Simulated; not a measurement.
**BaBrF: the effect of functional**

The system is BaBrF.

```
CELL_PARAMETERS angstrom
4.50800 0.00000 0.00000
0.00000 4.50800 0.00000
0.00000 0.00000 7.44100
ATOMIC_POSITIONS crystal
Ba 0.00000 0.50000 0.80890
Ba 0.50000 0.00000 0.19110
Br 0.00000 0.50000 0.35030
Br 0.50000 0.00000 0.64970
F 0.50000 0.50000 0.00000
F 0.00000 0.00000 0.00000
```

Alike in all runs:

| Quantity | Value |
| --- | --- |
| Program | unnamed code |
| Task | band structure |
| Potentials or basis | all-electron LAPW, scalar-relativistic |
| Cutoff | 196 eV (chosen from the basis error) |
| Basis error allowed | 0.002 eV/atom |
| k mesh | 6 × 6 × 4 |
| Occupations | fermi-dirac, width 0.05 eV |
| Spin | no spin polarisation |

```csv
functional,gap on the mesh (eV),pressure (GPa),largest force (eV/Å)
PBEsol,4.72,-1.3,0.07
LDA,?,?,?
r2SCAN,5.38,0.5,0.02
```

Q: What does the run with functional LDA give?

A: gap on the mesh 4.63 eV; pressure -3.4 GPa; largest force 0.20 eV/Å.

Caveats: spin-orbit coupling is left out, which moves the levels of the heavy elements.

Wall time of the runs with 6 atoms in the input: LDA band structure, 27 s; PBEsol band structure, 27 s; r2SCAN band structure, 28 s. They ran on 4 threads of AMD EPYC 7R43 (Zen 3). The times give a sense of scale, and aren't a controlled comparison. The hosts were shared with other jobs. The program was a development build.
